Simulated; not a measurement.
# BaBiO₃: ²⁰⁹Bi NMR of the central transition

Cell: a COD entry, ions relaxed with PBE at fixed cell.

```cif
data_BaBiO3
_symmetry_space_group_name_H-M 'C2/m'
_symmetry_Int_Tables_number 12
_cell_length_a 10.6206
_cell_length_b 6.1322
_cell_length_c 6.1851
_cell_angle_alpha 90.000
_cell_angle_beta 125.388
_cell_angle_gamma 90.000
loop_
_atom_site_label
_atom_site_type_symbol
_atom_site_symmetry_multiplicity
_atom_site_Wyckoff_symbol
_atom_site_fract_x
_atom_site_fract_y
_atom_site_fract_z
Ba Ba 4 i 0.2493 0.0000 0.7411
Bi3 Bi 2 a 0.0000 0.0000 0.0000
Bi4 Bi 2 d 0.5000 0.0000 0.5000
O5 O 4 i 0.2593 0.0000 0.1786
O7 O 8 j 0.4550 0.7564 0.6949
```

One atom of each set is listed; the run and its k-mesh use a cell of 10 atoms with edges of 6.13, 6.13, 6.19 Å.

Method: Kohn–Sham DFT, PBE, plane waves and PAW, scalar-relativistic, 420 eV cutoff, Γ-centred 9×9×9 k-points, Fermi–Dirac smearing 0.05 eV.

²⁰⁹Bi has I = 9/2 and Q = -516.0 mb (Pyykkö 2018); at 9.4 T its Larmor frequency is ν₀ = 65.4 MHz (from the bare nuclear moment; shielding lowers the observed one by a per cent or two). Only the quadrupole interaction is simulated: positions count from each site's isotropic chemical shift, and J coupling is left out, as are shift anisotropy and dipolar coupling, which fast spinning averages.

Problem. What does the ²⁰⁹Bi spectrum (fast magic-angle spinning) show for each site?

Solution. 

```csv
site,first shell,C_Q (MHz),η,P_Q (MHz),δ_QIS (ppm),breadth (kHz)
Bi3,6 O at 2.28–2.30 Å,23.3,0.26,23.5,-179,26.8
Bi4,6 O at 2.14–2.15 Å,20.2,0.03,20.2,-132,18.7
```

δ_QIS = −(ν_Q²/30ν₀²)[I(I+1) − 3/4](1 + η²/3) × 10⁶ ppm with ν_Q = 3|C_Q|/[2I(2I−1)]; it falls as 1/B₀² in ppm, and the breadth as 1/B₀ in kHz.

The broadest static pattern spans 73 kHz. The table holds for spinning faster than that; slower spinning leaves sidebands.

At this cell the principal stresses reach 5 GPa in size with PBE, which can matter for small gradients. Spin–orbit coupling is left out, which by the program's warning shifts gradients at and beside heavy atoms such as Bi by some per cent, and by up to a factor of two. Newer work puts Q(²⁰⁹Bi) near −420 mb, which would lower these couplings by about a fifth. With a gap of 0.18 eV under a smearing of 0.05 eV the band edges are partly filled, so small gradients can hang on the smearing and the k-mesh.

The run behind this (10 atoms in its input) took 51 s of wall time on 4 threads of AMD EPYC 9R45 (Zen 5), with a peak memory of 1.8 GiB. Command: `dft run input.yaml --threads 4 --pin off --max-ram 8192MiB --backend cpu --events-out ev --progress --plain --runs-dir out`. The host was shared with other jobs. The program was a development build.
